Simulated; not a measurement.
# Choice of functional: BaS

```
Ba S
1.0
     0.00000    3.19375    3.19375
     3.19375    0.00000    3.19375
     3.19375    3.19375    0.00000
Ba S
1 1
Direct
  0.00000 0.00000 0.00000
  0.50000 0.50000 0.50000
```

Atom numbers follow the list: Ba1, S2.

The cell is COD entry 9008600, as deposited and not checked against the literature; nothing was relaxed.

Spin–orbit coupling is left out, though it moves levels of the heavy atoms by tenths of an eV or more.

One fixed cell is solved with several functionals by full-potential LAPW, scalar-relativistically. A positive pressure means that the functional wants a larger cell.

Settings: a Γ-centred 8×8×8 k mesh, Fermi–Dirac smearing of 0.02 eV, basis error target 0.25 meV/atom, no spin polarisation.

| setting | P (GPa) | gap over the k mesh and a high-symmetry path (eV) | lowest level at Γ above −25 eV, from the valence-band top or, without a gap, the Fermi level (eV) |
| --- | --- | --- | --- |
| PBE | 0.83 | 2.21 | -11.00 |
| LDA | -2.47 | ? | -10.97 |
| PBEsol | -1.15 | 2.08 | -10.95 |
| r²SCAN | 0.81 | 2.55 | ? |

Problem. What belongs in the row "LDA", column "gap over the k mesh and a high-symmetry path (eV)"?

Solution. 2.01.

Problem. Give the missing entry: row "r²SCAN", column "lowest level at Γ above −25 eV, from the valence-band top or, without a gap, the Fermi level (eV)".

Solution. -11.33.

Run times: 4 timed runs behind this (inputs of 2 atoms) took 6.3 to 16 s of wall time each, on one thread (processor not recorded). The program was a development build.
